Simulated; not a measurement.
**GdIn under compression and expansion**

```yaml
crystal:
  lattice:
    - [3.83809, 0.00000, 0.00000]
    - [0.00000, 3.83809, 0.00000]
    - [0.00000, 0.00000, 3.71191]
  atoms:
    - { symbol: Gd, position: [0.00000, 0.00000, 0.00000] }
    - { symbol: In, position: [0.50000, 0.50000, 0.50000] }
```

The cell is the one relaxed in the Materials Project (mp-19819), not relaxed further here; entries there can be hypothetical.

Where the f shell is localised, expect the real compound to differ from this run without U.

The magnetic state is the one reached from the start moments; no search over orders was made, so it needn't be the ground state.

Spin–orbit coupling is left out, though it moves levels of the heavy atoms by tenths of an eV or more.

Levels of theory: DFT, PBEsol, all-electron LAPW, scalar-relativistic; DFT, PBEsol, PAW with the program's default frozen-core files, scalar-relativistic.

For LAPW: a Γ-centred 9×9×9 k mesh, Fermi–Dirac smearing of 0.05 eV, basis error target 0.25 meV/atom, spin-polarised from start moments Gd1 7 μB. PAW takes a cutoff of 420 eV at this cell (files made with PBE, cores remade for this functional). The runs share mesh, smearing and spin set-up. Plane-wave (PAW) pressures include the program's estimate of the Pulay term.

The cell above is scaled evenly, with fractional coordinates and shape held.

```json
{"V/V(cell)": "0.9405", "V (Å³/atom)": "25.713", "P, LAPW (GPa)": "1.24", "P, PAW (GPa)": "1.23", "moment, LAPW (μB)": "7.18", "free energy over the lowest listed, PAW (meV/atom)": "0.0"}
{"V/V(cell)": "0.9800", "V (Å³/atom)": "26.793", "P, LAPW (GPa)": "?", "P, PAW (GPa)": "?", "moment, LAPW (μB)": "?", "free energy over the lowest listed, PAW (meV/atom)": "?"}
{"V/V(cell)": "1.0000", "V (Å³/atom)": "27.340", "P, LAPW (GPa)": "-2.21", "P, PAW (GPa)": "-2.21", "moment, LAPW (μB)": "7.20", "free energy over the lowest listed, PAW (meV/atom)": "5.9"}
{"V/V(cell)": "1.0200", "V (Å³/atom)": "27.887", "P, LAPW (GPa)": "-3.14", "P, PAW (GPa)": "-3.15", "moment, LAPW (μB)": "7.20", "free energy over the lowest listed, PAW (meV/atom)": "15.1"}
{"V/V(cell)": "1.0600", "V (Å³/atom)": "28.980", "P, LAPW (GPa)": "-4.70", "P, PAW (GPa)": "-4.71", "moment, LAPW (μB)": "7.20", "free energy over the lowest listed, PAW (meV/atom)": "42.1"}
```

(1) Fill in the row V/V(cell) = 0.9800.

(2) What do Birch–Murnaghan fits to the pressures give?

Results:

(1) P, LAPW (GPa) = -1.17, P, PAW (GPa) = -1.17, moment, LAPW (μB) = 7.20, free energy over the lowest listed, PAW (meV/atom) = 0.1.

(2) LAPW: V0 = 26.24 Å³/atom, B0 = 59 GPa, B0′ = 4.3; PAW: V0 = 26.24 Å³/atom, B0 = 59 GPa, B0′ = 4.3.

Run times: 10 timed runs behind this (inputs of 2 atoms) took 19 s to 1.9 min of wall time each (median 58 s), on one thread (processor not recorded). Launch command: `dft run input.yaml --threads 1 --pin off --max-ram 3072MiB --backend cpu --events-out ev --progress --plain --runs-dir out`. The program was a development build.
